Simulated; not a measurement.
MnS:

```
Mn S
1.0
     0.00000    2.60450    2.60450
     2.60450    0.00000    2.60450
     2.60450    2.60450    0.00000
Mn S
1 1
Cartesian
  0.0000 0.0000 0.0000
  2.6045 2.6045 2.6045
```

Base run:

```yaml
Program: an electronic-structure code
Functional: PBE
Potentials_or_basis: built-in PAW
Cutoff: "420 eV (not typed: the program's choice for these potentials)"
k_mesh: 7 × 7 × 7
Occupations: fermi-dirac, width 0.05 eV
Spin: collinear spin, ferromagnetic start
Starting_moments: "[4.0, 0.0] μB"
Fixed_moment: 4 μB
```

Its results: pressure -9.8 GPa; site moments Mn +3.76; S -0.00 μB.

**Question.** The run is repeated on the same cell with these changes: fixed moment from 4 μB to 8 μB; moments at the start from [4.0, 0.0] to [8.0, 0.0]. What comes out?

**Answer.** Pressure 39.0 GPa; site moments Mn +4.90; S +1.50 μB.

Caveats: the total moment is fixed, so each spin has its own Fermi level; a cell with one magnetic atom can't hold antiferromagnetic order, which such compounds often take; the thresholds are loose for stress; the pressure on the cell as given is tens of GPa (some runs).

Cost: of two timed runs behind this (PBE single point; inputs of 2 atoms), the shorter took 1.1 s of wall time and the longer 1.3 s, on 2 threads of Arm Neoverse V2. The hosts were shared, so the times are rough. The program was a development build.
